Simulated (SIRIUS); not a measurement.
**InTe under changes of volume**

One of the cells (29.218 Å³/atom); the others are scaled copies at fixed shape and fractional positions:

```
Te In
1.0
     0.00000    3.08000    3.08000
     3.08000    0.00000    3.08000
     3.08000    3.08000    0.00000
Te In
1 1
Direct
  0.50000 0.50000 0.50000
  0.00000 0.00000 0.00000
```

```yaml
Program: SIRIUS 7.10.0
Functional: PBEsol
Potentials_or_basis: PseudoDojo 0.4.1 PBEsol standard (scalar relativistic)
Cutoff: 1102 eV
Density_cutoff: 4408 eV
k_mesh: 8 × 8 × 8
Occupations: fermi-dirac, width 0.05 eV
Spin: no spin polarisation
```

| volume (Å³/atom) | energy over the lowest point (meV/atom) | pressure (GPa) |
| --- | --- | --- |
| 27.465 | ? | ? |
| 28.049 | 9.27 | 2.4 |
| 28.634 | 2.62 | 1.2 |
| 29.218 | 0.00 | 0.2 |
| 29.802 | 0.93 | -0.7 |
| 30.387 | 5.02 | -1.5 |
| 30.971 | 11.95 | -2.3 |

Problem. What does the run at 27.465 Å³/atom give?

Solution. Energy over the lowest point 20.50 meV/atom; pressure 3.8 GPa.

Worked out: A Birch-Murnaghan fit of order 3 (a polynomial in V^(-2/3)) to the other rows has its minimum at 29.35 Å³/atom with B0 = V·E''(V) = 48 GPa and B' = 4.8. It gives 20.40 meV/atom at 27.465 Å³/atom, against the run's 20.50, and -dE/dV = 3.7 GPa, against 3.8.

Energies are extrapolated to zero smearing.

Cost: 7 timed runs behind this (PBEsol single point; inputs of 2 atoms) needed 63 to 70 s of wall time each (median 64 s), on one thread of Arm Neoverse V2. The hosts were shared with other jobs, which can slow a run.
